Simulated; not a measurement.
Ta2C: the effect of functional

The system is Ta2C.

```xyz
3
Lattice="3.1265 0.0000 0.0000 -1.5632 2.7076 0.0000 0.0000 0.0000 4.9792" Properties=species:S:1:pos:R:3 pbc="T T T"
Ta    1.5632    0.9025    3.7244
Ta    0.0000    1.8051    1.2548
C     0.0000    0.0000    0.0000
```

The cell isn't the ideal one: volume scaled by 1.02.

Alike in all runs:

```yaml
Program: an electronic-structure code
Task: single point
Potentials_or_basis: all-electron LAPW, scalar-relativistic
Cutoff: 311 eV (chosen from the basis error)
Basis_error_allowed: 0.002 eV/atom
k_mesh: 10 × 10 × 6
Occupations: fermi-dirac, width 0.05 eV
Spin: no spin polarisation
```

```csv
functional,pressure (GPa),largest force (eV/Å)
LDA,?,?
PBEsol,-8.4,0.17
r2SCAN,-4.5,0.08
```

Q: What does the run with functional LDA give?

A: Pressure -13.4 GPa; largest force 0.30 eV/Å.

Time and hardware: 3 timed runs behind this (inputs of 3 atoms) took 25 to 36 s of wall time each, on 2 threads of Arm Neoverse V1 or Arm Neoverse V2. The hosts were shared with other jobs. The program was a development build.
